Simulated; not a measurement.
## HCl: do energies and stresses tell the same story?

Method: DFT PBE+D3(BJ), scalar-relativistic, plane waves, PAW.

Plane waves to 420 eV, a k mesh through Γ of 16×16×16 on the computed 2-atom cell and Gaussian smearing (0.10 eV); no spin polarisation.

Relaxed cell: Fm-3m, a = 4.479 Å, b = 4.479 Å, c = 4.479 Å, α = 90.00°, β = 90.00°, γ = 90.00°, 2 atoms in the primitive cell. Whether it is the stable form of this composition wasn't checked.

Energies at zero smearing and pressures from the stress tensor, at volumes with shape and atoms relaxed:
```tsv
V (Å³/atom)	E − E(first) (meV/atom)	P (GPa)
9.886	0.00	10.99
10.223	-19.33	7.49
10.560	-31.90	4.54
10.897	-38.77	2.07
11.234	-40.85	-0.01
11.571	-38.93	-1.73
11.908	-33.70	-3.17
12.357	-22.52	-4.74
```

Task: Check P = −dE/dV between neighbouring volumes, and get the bulk modulus from the pressures alone.

Result: With 1 eV/Å³ = 160.2 GPa:
```json
{"middle V (Å³/atom)": "10.054", "−ΔE/ΔV (GPa)": "9.190", "mean P (GPa)": "9.240"}
{"middle V (Å³/atom)": "10.391", "−ΔE/ΔV (GPa)": "5.975", "mean P (GPa)": "6.015"}
{"middle V (Å³/atom)": "10.728", "−ΔE/ΔV (GPa)": "3.265", "mean P (GPa)": "3.306"}
{"middle V (Å³/atom)": "11.065", "−ΔE/ΔV (GPa)": "0.990", "mean P (GPa)": "1.032"}
{"middle V (Å³/atom)": "11.402", "−ΔE/ΔV (GPa)": "-0.912", "mean P (GPa)": "-0.870"}
{"middle V (Å³/atom)": "11.739", "−ΔE/ΔV (GPa)": "-2.489", "mean P (GPa)": "-2.453"}
{"middle V (Å³/atom)": "12.132", "−ΔE/ΔV (GPa)": "-3.983", "mean P (GPa)": "-3.956"}
```

The two differ by 0.05 GPa at most. The mean of two end pressures misses the average over a step by about ΔV² P″/12, up to 0.05 GPa here; with that taken off 0.02 GPa remains. Around V = 11.234 Å³/atom, the two neighbours give B = −V ΔP/ΔV = 11.234 × 3.80 / 0.674 = 63.4 GPa, against B0 = 62.9 GPa from the Birch–Murnaghan fit of the energies.

Wall times with 2 atoms in the input, where recorded: PBE+D3(BJ) single point (8 runs), 1.3 to 11 s each; PBE+D3(BJ) cell relaxation, 7.2 s. They ran on one thread of Arm Neoverse V2. Launch command: `dft run input.yaml --threads 1 --pin off --max-ram 2560MiB --backend cpu --events-out ev --progress --plain --runs-dir out`. The times give a sense of scale, and aren't a controlled comparison. The hosts were shared with other jobs. The program was a development build.
